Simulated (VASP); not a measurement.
Crystal: SiTe2.

```
Te Si
1.0
     3.80047    0.00000    0.00000
    -1.90024    3.29130    0.00000
     0.00000    0.00000    7.07909
Te Si
2 1
Direct
  0.66667 0.33333 0.22659
  0.33333 0.66667 0.77341
  0.00000 0.00000 0.00000
```

The cell comes from a database or a generator and needn't be the stable form of this composition.

* Program: VASP 6.6.1
* Task: single point
* Functional: PBE
* Potentials or basis: VASP PAW PBE potentials, release 64 (Te, Si)
* Cutoff: 520 eV
* k mesh: 8 × 8 × 4
* Occupations: fermi-dirac, width 0.05 eV
* Spin: no spin polarisation

On this cell: pressure 0.7 GPa; largest force 0.247 eV/Å; band gap on the k mesh none (metal or under the smearing width).

The same run follows on a disturbed copy (atoms moved at random, drawn with an rms of 0.05 Å):

```
Te Si
1.0
     3.80047    0.00000    0.00000
    -1.90024    3.29130    0.00000
     0.00000    0.00000    7.07909
Te Si
2 1
Direct
  0.68567 0.34460 0.22954
  0.31737 0.66014 0.77235
  0.00317 0.00467 0.99955
```

Problem. What does the disturbed cell give?

Solution. The energy (extrapolated to zero smearing) moves by +2.2 meV/atom; pressure 0.3 GPa; largest force 0.257 eV/Å; band gap on the k mesh none (metal or under the smearing width).

Forces in eV/Å, atoms in the order of the input:
```
Te  -0.155 -0.078  0.067
Te   0.167  0.115 -0.157
Si  -0.012 -0.037  0.090
```

Stress tensor (GPa, compression positive):
```
-0.26 -0.40 -0.87
-0.40  0.21 -0.52
-0.87 -0.52  1.01
```

Caveats: this functional lacks dispersion, which binds the layers, so the pressure and a relaxed spacing across them are unreliable (some runs).

Run times: of two timed runs behind this (PBE single point; inputs of 3 atoms), the shorter took 89 s of wall time and the longer 4.1 min, on one MPI rank of AMD EPYC 7R43 (Zen 3). Launch command: `mpirun -np 1 vasp_std > vasp.out`. The hosts were shared with other jobs.
